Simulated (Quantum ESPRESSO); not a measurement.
# Pb: equation of state with HCTH

Pb:

```
Pb
1.0
     0.00000    2.47502    2.47502
     2.47502    0.00000    2.47502
     2.47502    2.47502    0.00000
Pb
1
Direct
  0.00000 0.00000 0.00000
```

```
Program             : Quantum ESPRESSO 7.5
Task                : equation of state
Functional          : HCTH
Potentials or basis : PseudoDojo 0.4.1 SR PBE standard
Cutoff              : 762 eV
Density cutoff      : 3048 eV
k mesh              : 9 × 9 × 9
Occupations         : fermi-dirac, width 0.05 eV
Spin                : no spin polarisation
Mixing beta         : 0.5
Most SCF iterations : 120
SCF threshold       : 2e-10 Ry
```

The equilibrium volume is 34.30 Å³/atom (rough: see the caveat) and the bulk modulus is 29 GPa (rough).

Energy against volume, from the lowest point:
```csv
volume (Å³/atom),energy (meV/atom)
28.503,116.63
29.110,86.25
29.716,60.92
30.323,40.09
30.929,23.24
31.535,9.98
32.142,0.00
```

All runs of the series together: 43 s on 1 thread of AMD EPYC 7B13 (Zen 3), with other jobs on the host.

Caveat: the potentials were made for another functional, which shifts forces and pressure; the minimum lies near or beyond the end of the volumes run. The run has no spin-orbit coupling, so splittings on Pb are missing.
